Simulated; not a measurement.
Consider a crystal of Ge₂Mo in space group P6/mmm (No. 191), with Ge on 3f and 1b; Mo on 2e.

Level of theory: DFT PBE, scalar-relativistic, plane waves, PAW. Cutoff 420 eV, Γ-centred mesh, Gaussian smearing, no spin polarisation.

Formation energies are uncorrected and refer to the elements' standard structures at the same level.

Problem. Predict the relaxed structure.

Solution.

Space group P6/mmm (No. 191). a = 5.188 Å, b = 5.188 Å, c = 7.216 Å, α = 90.00°, β = 90.00°, γ = 120.00°
```csv
atom,site,symmetry,x,y,z
Ge,3f,mmm,0.5000,0.0000,0.0000
Ge,1b,6/mmm,0.0000,0.0000,0.5000
Mo,2e,6mm,0.0000,0.0000,0.1583
```

Ge on a site of symmetry mmm is surrounded by 4 Ge at 2.59 Å and 4 Mo at 2.83 Å; around Ge on a site of symmetry 6/mmm lie 2 Mo at 2.47 Å; Mo has 1 Mo at 2.28 Å, 1 Ge at 2.47 Å and 6 Ge at 2.83 Å. Another local minimum with the same sites may exist.

Problem. Where does its energy lie, and is it a metal?

Solution. The energy over the elements is +1.06 eV/atom and the gap on the 12×12×6 mesh of the 6-atom cell is 0 eV (a metal). A positive value: parting into the elements would lower its energy.

The last run used Gaussian smearing of 0.10 eV. Symmetry constrained the relaxation, so the result can be a saddle point. Another cell of Ge2Mo relaxed alike, in Pnma (a cell as deposited in COD), lies 1.22 eV/atom lower, so this cell isn't the stable form at this level.

Wall-clock times, where recorded: PBE single point (2 runs, 6 atoms), 6 to 46 s each; PBE cell relaxation (4 runs, 6 to 12 atoms), 40 s to 18 min each. They ran on one thread of AMD EPYC 7R43 (Zen 3). The times give a sense of scale, and aren't a controlled comparison. The hosts were shared, so the times are rough. The program was a development build.
